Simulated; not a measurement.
# ErS (Fm-3m): relaxation of cell and atoms with LDA+U

Aim: the relaxation of cell and atoms of ErS with LDA+U.

Program: an electronic-structure code. These are calculated values, not measurements. Logs are shortened: lines on timing, memory, paths and dates and some standing lists are left out, and cuts for length are marked.

## 1. Starting point

Symmetry: Fm-3m, No. 225, cubic system. The conventional cell has a = 5.442 Å, b = 5.442 Å, c = 5.442 Å, α = 90.00°, β = 90.00°, γ = 90.00°. Er (site symmetry m-3m) is surrounded by 6 S at 2.72 Å. S (site symmetry m-3m) is surrounded by 6 Er at 2.72 Å.

## 2. Relaxation of cell and atoms, LDA+U, collinear spin, ferromagnetic start

input.yaml

```yaml
crystal:
  lattice:
    - [0.0, 2.721, 2.721]
    - [2.721, 0.0, 2.721]
    - [2.721, 2.721, 0.0]
  atoms:
    - { symbol: Er, position: [0.0, 0.0, 0.0], spin: 3.0 }
    - { symbol: S, position: [0.5, 0.5, 0.5] }
hamiltonian:
  xc: lda
  pseudopotentials: { kind: paw }
  hubbard: { sites: [{ species: Er, l: f, u_eff: 7.0 }] }
magnetization:
  spin_polarized: true
kpoints:
  mp_grid: { grid: [8, 8, 8] }
scf:
  occupations: { method: gaussian, width: 0.1 }
output:
  forces: true
  stress: true
  eigenvalues: true
relax:
  f_tol: 0.01
  max_steps: 40
  cell: { stress_tol: 0.05 }
```

Potentials or basis: built-in PAW.

The run is started by

```sh
> dft run input.yaml --threads 2 --pin off --max-ram 5632MiB --backend cpu --events-out ev --progress --plain --runs-dir out
```

Standard output:

```text
Warning: RAYON_NUM_THREADS=2 ignored (pool sized by the plan → 2); use --threads N
Er: projections on atomic orbitals take those of the free atom [Kr 4d10] 4f12 5s2 5p6 5d0 6s2, of charge +0.00 (hamiltonian.pseudopotentials.projection_atoms); the dataset's partial waves leave at most 1.3e-4 of an orbital's norm unspanned inside its sphere
S: projections on atomic orbitals take those of the free atom [Ne] 3s2 3p4, of charge +0.00 (hamiltonian.pseudopotentials.projection_atoms); the dataset's partial waves leave at most 1.6e-7 of an orbital's norm unspanned inside its sphere
Engine: dft, aarch64-unknown-linux-gnu
Pseudopotentials: kind: paw
Pseudopotential: Er, paw, valence charge 22, recommended cutoff 420 eV (normal), Er.paw
Pseudopotential: S, paw, valence charge 6, recommended cutoff 420 eV (normal), S.paw
Functional definition: SPW92
  exchange = slater_x
  correlation = pw_c
Crystal: 2 atoms, lattice volume = 40.292 Å³
Basis set: ecut = 420 eV, 749 PW (Γ)
Bands: 20, of which v1, the nominal top of the filled ones, is band 14 counted from 1 (13 counted from 0)
Symmetry: 48 space group operations
Space group: Fm-3m (ITA 225), of the structure as read, at distance tolerance 3.4e-5 Å
Magnetic group: BNS 225.116 (UNI 1618), of the structure as read, at distance tolerance 3.4e-5 Å
k-points: 29 of 512
Non-local potential: Er, projectors of the file, l = 0: 3, l = 1: 2, l = 2: 2, l = 3: 3
Non-local potential: S, projectors of the file, l = 0: 2, l = 1: 2, l = 2: 2
PAW form: soft (Blöchl's): semilocal exchange-correlation on the pseudo side does not see the compensation charge
PAW frozen core: Er, regenerated for the run's functional, and the local potential with it (the file was generated under x = pbe(κ = 0.804, μ = 0.2195149727645171), c = pbe(β = 0.06672455060314922))
PAW frozen core: S, regenerated for the run's functional, and the local potential with it (the file was generated under x = pbe(κ = 0.804, μ = 0.2195149727645171), c = pbe(β = 0.06672455060314922))
PAW one-centre angular grid: Er, 590 points (default); XC on 64 Gauss nodes
PAW one-centre angular grid: S, 110 points (default); XC on 64 Gauss nodes
Initial density: superposition of atomic densities (chi_scale 0.1, normalization cell, long waves kept (reshape's long-wave potential 0.00 eV rms))
Starting moments: Σ|m| = 3 μB on 1 of 2 sites
Initial wavefunctions: pseudopotential atomic-orbital guess
Functional: x = slater, c = lda
SCF iter   1: F=—  HF=-12732.140591 eV  |F-HF|=—  |Δ(HF+E_count)|=         —  Δρ=1.02e-1 (↑5.26e-2 ↓1.02e-1)  dr2=9.44e0  dr2_m=4.97e-1  M=1.883 μB ∫|m|=1.884 μB  β_m=0.30  ethr=3.10e-3  ⟨swp⟩=5.8  Hψ=5435  notcnv=0
preconditioner: auto → Kerker (q_TF=auto, 2.568 Å⁻¹)  [metal: Δε(μ)=0.012 eV  Ē_g=12.630 eV  σ=0.100 eV  W_gap=0.07  n_scr=14 (ndim 8)  ℏωp=29.8 eV  f_vac=0.000  D(μ)=14.66/eV (n_scr^D=338)]
spin=Collinear: Kerker preconditioning applied to the charge; magnetization (m = ρ↑ − ρ↓) channel mixes plain (no charge-response kernel on spin).
SCF iter   2: F=—  HF=-12731.977599 eV  |F-HF|=—  |Δ(HF+E_count)|=   1.63e-1  Δρ=1.01e-1 (↑1.28e-2 ↓1.01e-1)  dr2=1.73e0  dr2_m=1.15e0  M=2.445 μB ∫|m|=2.608 μB  β_m=1.00  ethr=3.10e-3  ⟨swp⟩=4.8  Hψ=3486  notcnv=0  defer=108
SCF iter   3: F=—  HF=-12732.093850 eV  |F-HF|=—  |Δ(HF+E_count)|=   1.16e-1  Δρ=5.78e-2 (↑1.62e-2 ↓5.78e-2)  dr2=1.23e0  dr2_m=4.23e-1  M=2.034 μB ∫|m|=2.089 μB  β_m=0.30  ethr=3.10e-3  ⟨swp⟩=3.4  Hψ=2972  notcnv=0  defer=41
SCF iter   4: F=—  HF=-12732.857749 eV  |F-HF|=—  |Δ(HF+E_count)|=   7.64e-1  Δρ=1.82e-2 (↑1.11e-2 ↓1.82e-2)  dr2=1.46e-1  dr2_m=9.50e-3  M=2.339 μB ∫|m|=2.435 μB  β_m=1.00  ethr=3.10e-3  ⟨swp⟩=2.5  Hψ=1901  notcnv=0  defer=54
SCF iter   5: F=—  HF=-12733.742140 eV  |F-HF|=—  |Δ(HF+E_count)|=   8.84e-1  Δρ=4.93e-2 (↑1.10e-2 ↓4.93e-2)  dr2=1.19e0  dr2_m=1.42e-1  M=2.553 μB ∫|m|=2.710 μB  β_m=1.00  ethr=5.21e-4  ⟨swp⟩=2.6  Hψ=2238  notcnv=0  defer=50
SCF iter   6: F=—  HF=-12734.289241 eV  |F-HF|=—  |Δ(HF+E_count)|=   5.47e-1  Δρ=5.05e-2 (↑2.29e-2 ↓5.05e-2)  dr2=1.81e0  dr2_m=7.28e-2  M=2.740 μB ∫|m|=2.884 μB  β_m=1.00  ethr=5.21e-4  ⟨swp⟩=2.4  Hψ=2053  notcnv=0  defer=39
SCF iter   7: F=—  HF=-12734.799554 eV  |F-HF|=—  |Δ(HF+E_count)|=   5.10e-1  Δρ=5.49e-2 (↑3.55e-2 ↓5.49e-2)  dr2=2.75e0  dr2_m=3.63e-2  M=2.902 μB ∫|m|=2.997 μB  β_m=1.00  ethr=5.21e-4  ⟨swp⟩=1.8  Hψ=1456  notcnv=0  defer=32
SCF iter   8: F=—  HF=-12735.190194 eV  |F-HF|=—  |Δ(HF+E_count)|=   3.91e-1  Δρ=4.99e-2 (↑4.45e-2 ↓4.99e-2)  dr2=2.99e0  dr2_m=3.11e-3  M=2.980 μB ∫|m|=3.027 μB  β_m=1.00  ethr=5.21e-4  ⟨swp⟩=1.5  Hψ=1411  notcnv=0  defer=36
SCF iter   9: F=—  HF=-12735.413975 eV  |F-HF|=—  |Δ(HF+E_count)|=   2.24e-1  Δρ=4.82e-2 (↑4.72e-2 ↓4.82e-2)  dr2=3.06e0  dr2_m=1.58e-4  M=3.006 μB ∫|m|=3.044 μB  β_m=0.30  ethr=5.21e-4  ⟨swp⟩=1.3  Hψ=1151  notcnv=0  defer=37
Mixer restart at iter 9: flushing history
spin-set hold released at iteration 9 (site moments contracting): the magnetisation degrees of freedom join the quasi-Newton model from the next iteration; the mixer history was flushed
SCF iter  10: F=—  HF=-12734.943524 eV  |F-HF|=—  |Δ(HF+E_count)|=   4.70e-1  Δρ=2.32e-2 (↑2.32e-2 ↓4.74e-3)  dr2=2.10e-1  dr2_m=6.26e-2  M=2.752 μB ∫|m|=2.862 μB  β_m=0.32  ethr=5.21e-4  ⟨swp⟩=4.1  Hψ=3273  notcnv=0  defer=45
SCF iter  11: F=—  HF=-12734.901411 eV  |F-HF|=—  |Δ(HF+E_count)|=   4.21e-2  Δρ=1.90e-2 (↑1.88e-2 ↓1.90e-2)  dr2=5.70e-1  dr2_m=7.73e-5  M=2.892 μB ∫|m|=2.967 μB  β_m=0.16  ethr=5.21e-4  ⟨swp⟩=2.4  Hψ=2526  notcnv=0  defer=27
SCF iter  12: F=—  HF=-12734.848512 eV  |F-HF|=—  |Δ(HF+E_count)|=   5.29e-2  Δρ=1.38e-2 (↑1.03e-2 ↓1.38e-2)  dr2=1.35e-2  dr2_m=5.00e-2  M=2.738 μB ∫|m|=2.818 μB  β_m=0.31  ethr=5.21e-4  ⟨swp⟩=2.6  Hψ=2388  notcnv=0  defer=27
SCF iter  13: F=—  HF=-12734.788855 eV  |F-HF|=—  |Δ(HF+E_count)|=   5.97e-2  Δρ=1.01e-2 (↑4.15e-3 ↓1.01e-2)  dr2=1.21e-2  dr2_m=1.57e-2  M=2.743 μB ∫|m|=2.839 μB  β_m=0.66  ethr=4.83e-5  ⟨swp⟩=2.1  Hψ=2781  notcnv=0  defer=29
SCF iter  14: F=—  HF=-12734.803324 eV  |F-HF|=—  |Δ(HF+E_count)|=   1.45e-2  Δρ=1.56e-2 (↑8.84e-4 ↓1.56e-2)  dr2=7.08e-2  dr2_m=2.28e-2  M=2.685 μB ∫|m|=2.759 μB  β_m=0.76  ethr=4.31e-5  ⟨swp⟩=2.2  Hψ=2067  notcnv=0  defer=29  recentre
SCF iter  15: F=—  HF=-12734.798999 eV  |F-HF|=—  |Δ(HF+E_count)|=   4.33e-3  Δρ=5.79e-3 (↑5.36e-4 ↓5.79e-3)  dr2=8.66e-3  dr2_m=3.60e-3  M=2.725 μB ∫|m|=2.793 μB  β_m=0.88  ethr=4.31e-5  ⟨swp⟩=2.1  Hψ=1887  notcnv=0  defer=29
SCF iter  16: F=—  HF=-12734.798664 eV  |F-HF|=—  |Δ(HF+E_count)|=   3.35e-4  Δρ=2.86e-3 (↑2.60e-4 ↓2.86e-3)  dr2=2.45e-3  dr2_m=8.08e-4  M=2.731 μB ∫|m|=2.799 μB  β_m=0.94  ethr=3.09e-5  ⟨swp⟩=1.1  Hψ=1373  notcnv=0  defer=29
[... 523 lines left out ...]
Magnetization: 2.0092 μB (15.0046 up, 12.9954 down)
Absolute magnetization: 2.0660 μB (∫|ρ↑−ρ↓|, with the PAW one-centre terms)
Spin contamination: 0.0072 ħ² per cell (⟨S²⟩ above its minimum at these occupations)
Per-site moments (μB) at R_I (Å): [(2.019264339855426, 1.1511231380214353), (-0.012489029371590524, 1.1511231380214353)]
Free energy (F): -12735.776831 eV
Harris-Foulkes:  -12735.776831 eV  (|F-HF|=7.28e-12)
Internal energy: -12735.776085 eV  (E = F + TS)
E sigma→0 (E₀):  -12735.776458 eV
Entropy (-TS):   -0.000746 eV (-0.373 meV/atom)
Fermi energy:    11.544582 eV
--- Per-component energies (eV) ---
  E_band       = 37.164792
  E_kinetic    = 481.359601
  E_local      = -4814.781645  (includes V_loc(G=0)·N_el)
  E_nonlocal   = 740.902682
  E_hartree    = 2079.110080
[... 11 lines left out ...]
  Σ components = -12735.776831   (vs F -12735.776831, Δ=0.00e0)
--- Forces (eV/Å), atoms counted from 1 ---
  atom   1  Er     0.00000000     0.00000000    -0.00000000
  atom   2  S      0.00000000     0.00000000    -0.00000000
  max |Σ_I F_I| component: 4.73e-30 eV/Å
--- Stress (GPa, compression-positive) ---
        0.004087       0.000412      -0.000412
        0.000414       0.000639       0.000480
       -0.000414       0.000480       0.000639
  P = ⅓ Tr σ = 0.0018 GPa (0.018 kbar)
--- Band table (eV; the first three rows and the last of 300) ---
  k-point 0 ↑: bands = ["-35.3642", "-9.8187", "-9.7361", "-9.7328", "-1.7700", "8.0897", "8.4169", "8.6347", "8.7179", "9.1982", "9.3311", "9.5370", "10.5567", "10.8047", "10.8566", "13.7816", "13.7852", "13.8091", "13.8435", "14.8635"]
  k-point 1 ↑: bands = ["-35.3624", "-9.8758", "-9.7416", "-9.7407", "-1.6017", "8.0980", "8.3297", "8.4292", "8.6724", "9.1712", "9.3103", "9.5239", "10.1903", "10.2534", "10.5142", "13.8437", "14.1254", "14.1425", "14.7972", "15.5102"]
  k-point 2 ↑: bands = ["-35.3579", "-10.0152", "-9.7552", "-9.7519", "-1.1802", "7.4542", "8.1274", "8.4320", "8.5467", "9.0543", "9.2718", "9.4465", "9.6478", "9.7279", "9.9838", "14.1218", "15.0066", "15.0153", "16.4692", "17.0476"]
  k-point 149 ↓: bands = ["-34.5178", "-9.4228", "-9.3663", "-9.3030", "-0.8276", "7.8269", "8.2030", "8.2374", "10.3816", "10.5310", "10.6882", "10.7548", "10.9423", "14.7763", "14.9124", "16.3165", "17.7819", "17.8430", "17.9615", "18.7977"]
Occupation matrices written to <dir>
--- The result so far, ahead of a search for a lower minimum behind the relaxation; the run's own can be another ---
--- Relaxed structure (9 steps of the walk, 9 accepted, 3 SCFs on fresh bases) ---
  F+E_penalty+E_count = -12735.77683071 eV   max|allowed force component| = 1.183e-30 eV/Å   (the final SCF, on the basis selected at the relaxed cell)
  cell:  # Å, volume = 43.5588 Å³
    - [8.673617379884035e-19, 2.788410129532212, 2.788410129532213]
    - [2.7939232999664183, -0.008589539962786493, 2.7969996694949995]
    - [2.7872718665782372, 2.7903482361068175, -0.0019381065746054116]
  atoms:
    - { symbol: Er, position: [-1.2902645330595244e-35, 6.635646170018768e-36, 1.4008586358931478e-35] }
    - { symbol: S, position: [0.5, 0.5, 0.5] }
--- Search for a lower minimum behind the relaxation: the rows below count on from the relaxation's ---
Stability of the state it starts from, as read at its close in the collinear treatment: not read negative (Ritz values of 1 − χ₀K, real part plus size of imaginary part, from -0.086 to 6.1, by its mixing steps under the symmetry group of the SCF that read it); its run was given moments
iter 1 solved again at ethr=1.45e-7 eV; its pass at ethr=3.10e-3 eV (dr2=4.06e-5 eV) is discarded
SCF iter   1: F=—  HF=-12735.776831 eV  |F-HF|=—  |Δ(HF+E_count)|=         —  Δρ=4.93e-7 (↑3.71e-7 ↓4.93e-7)  dr2=3.13e-10  dr2_m=6.44e-12  M=2.009 μB ∫|m|=2.074 μB  β_m=0.30  ethr=1.45e-7  ⟨swp⟩=4.1  Hψ=50074  notcnv=0
eigensolver tolerance schedule: the retry pair's looser diagonalisation over-reported the residual by 129799.33 of it (diagonalisation noise at an unbounded share of the residual, at the tolerance the schedule requests for it); recorded, not acted on — ethr = c·dr2/N_el stays at c = 1.0e-1
spin=Collinear: Kerker preconditioning applied to the charge; magnetization (m = ρ↑ − ρ↓) channel mixes plain (no charge-response kernel on spin).
SCF iter   2: F=-12735.776831 eV  HF=-12735.776831 eV  |F-HF|=2.92e-9  |Δ(HF+E_count)|=   7.01e-8  Δρ=1.02e-6 (↑6.75e-7 ↓1.02e-6)  dr2=9.81e-10  dr2_m=1.25e-11  M=2.009 μB ∫|m|=2.074 μB  ethr=1.12e-12  ⟨swp⟩=6.3  Hψ=27535  notcnv=0
SCF 1 converged in 2 iterations: F = -12735.776831 eV  dr2 = 9.81e-10
SCF converged after 7 iterations
Magnetization: 2.0092 μB (15.0046 up, 12.9954 down)
Absolute magnetization: 2.0660 μB (∫|ρ↑−ρ↓|, with the PAW one-centre terms)
Spin contamination: 0.0072 ħ² per cell (⟨S²⟩ above its minimum at these occupations)
Per-site moments (μB) at R_I (Å): [(2.019264339855426, 1.1511231380214353), (-0.012489029371590524, 1.1511231380214353)]
Free energy (F): -12735.776831 eV
Harris-Foulkes:  -12735.776831 eV  (|F-HF|=7.28e-12)
Internal energy: -12735.776085 eV  (E = F + TS)
E sigma→0 (E₀):  -12735.776458 eV
Entropy (-TS):   -0.000746 eV (-0.373 meV/atom)
Fermi energy:    11.544582 eV
[... 26 lines left out ...]
  P = ⅓ Tr σ = 0.0018 GPa (0.018 kbar)
--- Band table (eV; the first three rows and the last of 300) ---
  k-point 0 ↑: bands = ["-35.3642", "-9.8187", "-9.7361", "-9.7328", "-1.7700", "8.0897", "8.4169", "8.6347", "8.7179", "9.1982", "9.3311", "9.5370", "10.5567", "10.8047", "10.8566", "13.7816", "13.7852", "13.8091", "13.8435", "14.8635"]
  k-point 1 ↑: bands = ["-35.3624", "-9.8758", "-9.7416", "-9.7407", "-1.6017", "8.0980", "8.3297", "8.4292", "8.6724", "9.1712", "9.3103", "9.5239", "10.1903", "10.2534", "10.5142", "13.8437", "14.1254", "14.1425", "14.7972", "15.5102"]
  k-point 2 ↑: bands = ["-35.3579", "-10.0152", "-9.7552", "-9.7519", "-1.1802", "7.4542", "8.1274", "8.4320", "8.5467", "9.0543", "9.2718", "9.4465", "9.6478", "9.7279", "9.9838", "14.1218", "15.0066", "15.0153", "16.4692", "17.0476"]
  k-point 149 ↓: bands = ["-34.5178", "-9.4228", "-9.3663", "-9.3030", "-0.8276", "7.8269", "8.2030", "8.2374", "10.3816", "10.5310", "10.6882", "10.7548", "10.9423", "14.7763", "14.9124", "16.3165", "17.7819", "17.8430", "17.9615", "18.7977"]
--- Relaxed structure (9 steps of the walk, 9 accepted, 3 SCFs on fresh bases) ---
  F+E_penalty+E_count = -12735.77683071 eV   max|allowed force component| = 1.183e-30 eV/Å   (the final SCF, on the basis selected at the relaxed cell)
  cell:  # Å, volume = 43.5588 Å³
    - [8.673617379884035e-19, 2.788410129532212, 2.788410129532213]
    - [2.7939232999664183, -0.008589539962786493, 2.7969996694949995]
    - [2.7872718665782372, 2.7903482361068175, -0.0019381065746054116]
  atoms:
    - { symbol: Er, position: [-1.2902645330595244e-35, 6.635646170018768e-36, 1.4008586358931478e-35] }
    - { symbol: S, position: [0.5, 0.5, 0.5] }
```

Wall time 11 min (2 threads of Arm Neoverse V2, shared host); peak memory 1.1 GiB.

Results:

| Quantity | Value |
| --- | --- |
| Free energy | -12735.7768 eV |
| Relaxed volume | 21.78 Å³/atom |
| Relaxed cell | a = 3.943 Å, b = 3.953 Å, c = 3.944 Å, α = 60.16°, β = 60.00°, γ = 60.08° |
| Space group after relaxing (to 0.05 Å) | Fm-3m (No. 225) |
| Energy gained by relaxing | 489.2 meV/atom |
| Ionic steps | 13 |
| Pressure after relaxing | 0.0 GPa |
| Band gap on the k mesh | none (metal or under the smearing width) |
| Net moment | 2.01 μB per cell |
| Absolute moment | 2.07 μB per cell |
| Site moments | Er +2.02; S -0.01 μB |

Step by step:
| step | energy change (eV) | largest force (eV/Å) | volume (Å³) |
| --- | --- | --- | --- |
| 1 | 0.0000 | 0.0000 | 40.29 |
| 2 | -0.0093 | 0.0000 | 37.40 |
| 3 | -0.0219 | 0.0000 | 38.70 |
| 4 | -0.0220 | 0.0000 | 38.62 |
| 5 | -0.0217 | 0.0000 | 38.62 |
| 6 | -0.8414 | 0.0000 | 38.62 |
| 7 | -0.9730 | 0.0000 | 44.33 |
| 8 | -0.9760 | 0.0000 | 43.65 |
| 9 | -0.9761 | 0.0000 | 43.53 |
| 10 | -0.9783 | 0.0000 | 43.53 |
| 11 | -0.9783 | 0.0000 | 43.56 |
| 12 | -0.9783 | 0.0000 | 43.56 |
| 13 | -0.9783 | 0.0000 | 43.56 |

Final structure:
```cif
data_structure
_symmetry_space_group_name_H-M 'P 1'
_symmetry_Int_Tables_number 1
_cell_length_a 3.9434
_cell_length_b 3.9534
_cell_length_c 3.9440
_cell_angle_alpha 60.161
_cell_angle_beta 60.005
_cell_angle_gamma 60.083
_cell_volume 43.56
loop_
_atom_site_label
_atom_site_type_symbol
_atom_site_fract_x
_atom_site_fract_y
_atom_site_fract_z
_atom_site_occupancy
Er1 Er 0.00000 0.00000 0.00000 1
S1 S 0.50000 0.50000 0.50000 1
```

Levels at points of the mesh, in eV from the Fermi level:
Spin up:
| k point | band 12 | band 13 | band 14 | band 15 | band 16 | band 17 | band 18 | band 19 |
| --- | --- | --- | --- | --- | --- | --- | --- | --- |
| (0.00, 0.00, 0.00) | -2.01 | -0.99 | -0.74 | -0.69 | 2.24 | 2.24 | 2.26 | 2.30 |
| (0.00, 0.00, -0.50) | -2.31 | -2.09 | -2.01 | -1.95 | 3.99 | 5.11 | 5.62 | 5.67 |
| (0.00, -0.50, 0.00) | -2.25 | -2.04 | -2.02 | -1.95 | 4.01 | 5.15 | 5.57 | 5.60 |
| (0.00, -0.50, -0.50) | -2.09 | -2.04 | -1.40 | -1.37 | -0.05 | 4.12 | 4.74 | 6.88 |
| (-0.50, 0.00, 0.00) | -2.27 | -2.13 | -2.02 | -1.95 | 3.98 | 5.10 | 5.65 | 5.68 |
| (-0.50, 0.00, -0.50) | -2.15 | -2.04 | -1.42 | -1.34 | -0.06 | 4.12 | 4.77 | 6.89 |
Spin down:
| k point | band 9 | band 10 | band 11 | band 12 | band 13 | band 14 | band 15 | band 16 | band 17 | band 18 |
| --- | --- | --- | --- | --- | --- | --- | --- | --- | --- | --- |
| (0.00, 0.00, 0.00) | -1.08 | -0.86 | -0.60 | 0.00 | 0.19 | 2.32 | 2.36 | 2.38 | 2.39 | 3.45 |
| (0.00, 0.00, -0.50) | -1.21 | -1.18 | -0.88 | -0.77 | -0.60 | 4.06 | 5.27 | 5.83 | 5.90 | 6.18 |
| (0.00, -0.50, 0.00) | -1.25 | -1.12 | -0.79 | -0.78 | -0.63 | 4.09 | 5.26 | 5.82 | 5.86 | 6.06 |
| (0.00, -0.50, -0.50) | -1.15 | -0.93 | -0.81 | -0.44 | -0.37 | 0.02 | 4.22 | 4.90 | 6.20 | 6.25 |
| (-0.50, 0.00, 0.00) | -1.18 | -1.15 | -0.92 | -0.78 | -0.60 | 3.94 | 5.28 | 5.84 | 5.88 | 6.18 |
| (-0.50, 0.00, -0.50) | -1.13 | -1.01 | -0.81 | -0.41 | -0.40 | 0.03 | 4.22 | 4.91 | 6.19 | 6.25 |

Eigenvalues of the final occupation matrices:
```
  site  spin  trace                         eigenvalues
site 1     1   6.98  0.99 0.99 1.00 1.00 1.00 1.00 1.00
site 1     2   4.95  0.00 0.00 0.98 0.99 0.99 0.99 0.99
```

Caveat: the magnetic or orbital state may not be the lowest; the electronic state changed during the relaxation; the plane-wave basis is chosen anew once the cell has moved, so the energies of steps on either side of that aren't comparable; spin-orbit coupling is left out, which moves the levels of the heavy elements; the PAW data sets come from PBE, with cores solved anew for the run's functional, which leaves a small shift of forces and pressure.
